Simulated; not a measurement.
What DFT gives for C

```xyz
2
Lattice="0.0000 1.7979 1.7979 1.7979 0.0000 1.7979 1.7979 1.7979 0.0000" Properties=species:S:1:pos:R:3 pbc="T T T"
C     0.0000    0.0000    0.0000
C     0.8990    0.8990    0.8990
```

Single point with r2SCAN, no spin polarisation. Cutoff 500 eV, PAW datasets, 12×12×12 Γ-centred k mesh, fermi-dirac filling (width 0.1 eV).

- Stress: The pressure is -12.7 GPa (compression positive), so with the atoms held at these fractions the cell would first shrink.
- Band edges: Within 0.7 eV of the edges, the states project mainly on C p (98 %) below the gap and on C p (53 %) and C s (39 %) above it.
- Electronic structure: The gap is 4.29 eV, indirect (the least direct gap found is 5.81 eV).
- Contacts: C–C at 1.56 Å: least valence density 1.61 e/Å³ and ELF 0.95 there, a shared, covalent-like contact. These are pseudo-fields; inside the PAW spheres they differ from the all-electron ones.

Origin: a database entry at a rescaled volume. Caveats: atoms or cell far from equilibrium.

Time and hardware: the run behind this (2 atoms in its input) needed 23 s (wall time) on one thread of Arm Neoverse V1, with a peak memory of 0.28 GiB. The host was shared, and the program was a development build.
